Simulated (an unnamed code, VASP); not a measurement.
MgSe in VASP and in the unnamed code

The input INCAR:

```
PREC     = Accurate       # precision mode
ENCUT    = 520            # plane-wave cutoff, eV
EDIFF    = 1E-7           # SCF threshold, eV
ISMEAR   = 0              # smearing method
SIGMA    = 0.1            # smearing width, eV
LREAL    = F              # projectors in reciprocal space
LASPH    = T              # aspherical terms in the spheres
NELM     = 100            # most SCF steps
ALGO     = Fast           # electronic algorithm
ISIF     = 2              # what is computed and relaxed
LWAVE    = F              # write WAVECAR
LCHARG   = T              # write CHGCAR
GGA      = PE             # functional
LELF     = T              # ELF
LVHAR    = T            
NBANDS   = 16             # bands
```

Contents of KPOINTS:

```
Automatic mesh
0
Gamma
  6 6 4
```

File POSCAR:

```
MgSe
1.0
    4.2214670000      0.0000000000      0.0000000000
   -2.1107340000      3.6558980000      0.0000000000
    0.0000000000      0.0000000000      6.8167180000
Mg Se
2 2
Direct
    0.6666670000      0.3333330000      0.4983120000
    0.3333330000      0.6666670000      0.9983120000
    0.6666670000      0.3333330000      0.8766880000
    0.3333330000      0.6666670000      0.3766880000
```

Input for the unnamed code:

```yaml
crystal:
  lattice:
    - [4.22146702, 0.0, 0.0]
    - [-2.11073351, 3.65589786, 0.0]
    - [0.0, 0.0, 6.81671762]
  atoms:
    - { symbol: Mg, position: [0.66666669, 0.33333334, 0.49831223] }
    - { symbol: Mg, position: [0.33333334, 0.66666669, 0.99831223] }
    - { symbol: Se, position: [0.66666669, 0.33333334, 0.87668777] }
    - { symbol: Se, position: [0.33333334, 0.66666669, 0.37668777] }
basis:
  ecutwfc: 420
kpoints:
  mp_grid: { grid: [6, 6, 4] }
hamiltonian:
  xc: pbe
scf:
  occupations: { method: gaussian, width: 0.1 }
output:
  forces: true
  stress: true
  eigenvalues: true
```

The cell comes from a database or a generator and needn't be the stable form of this composition.

Alike in both runs: task single point; functional PBE; k mesh 6 × 6 × 4; occupations gaussian, width 0.1 eV; no spin polarisation.

```csv
,VASP,unnamed code
version,VASP 6.6.1,unnamed code
potentials or method,"VASP PAW PBE potentials, release 64 (Mg, Se)","scalar-relativistic, plane waves, PAW"
plane-wave cutoff (eV),520,420
valence electrons in the cell,16,52
```

|  | VASP | unnamed code | unnamed code less VASP |
| --- | --- | --- | --- |
| gap on the k mesh at the Fermi level (eV) | 2.66 | 2.67 | +0.008 |
| least direct gap on the mesh (eV) | 2.66 | 2.67 | +0.008 |
| pressure (GPa) | 1.1 | 1.1 | +0.05 |
| rms of the force components (eV/Å) | 0.006 | 0.006 | +0.0004 |

Atom by atom the forces differ by 0.000 eV/Å (rms over components). The two sets of potentials don't hold the same shells in valence. The unnamed code warned: «structure_snapped_to_symmetry».
